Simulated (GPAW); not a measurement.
Si, 4 atoms in the cell. Symmetry: P6_3/mmc, No. 194, hexagonal system. The conventional cell has a = 3.831 Å, b = 3.831 Å, c = 6.333 Å, α = 90.00°, β = 90.00°, γ = 120.00°. Si (site symmetry 3m) is surrounded by 4 Si at 2.35 to 2.37 Å. This isn't the form of Si at room conditions, which is diamond.

```yaml
Program: GPAW 26.7.0
Task: band structure
Functional: LDA
Potentials_or_basis: the program's PAW data sets (release 1.2.1) made for this functional
Cutoff: 600 eV
Basis: pw
k_mesh: 7 × 7 × 4
Occupations: fermi-dirac, width 0.05 eV
Spin: no spin polarisation
Maxiter: 150
Band_path: GMKGALHA,LM,KH
Band_points: 80
```

Potentials or basis: the program's PAW data sets (release 1.2.1) made for this functional, pw.

Launch:

```bash
$ OMP_NUM_THREADS=1 python run.py
```

Hardware: 1 thread of Arm Neoverse V2, on a shared host.

Problem. Estimate the wall time of this run.

Solution. Wall time 72 s on 1 thread of Arm Neoverse V2, with other jobs on the host, peak memory 0.36 GiB. Counts: scf iterations 14, plane waves 2738, bands 18, k points 28.
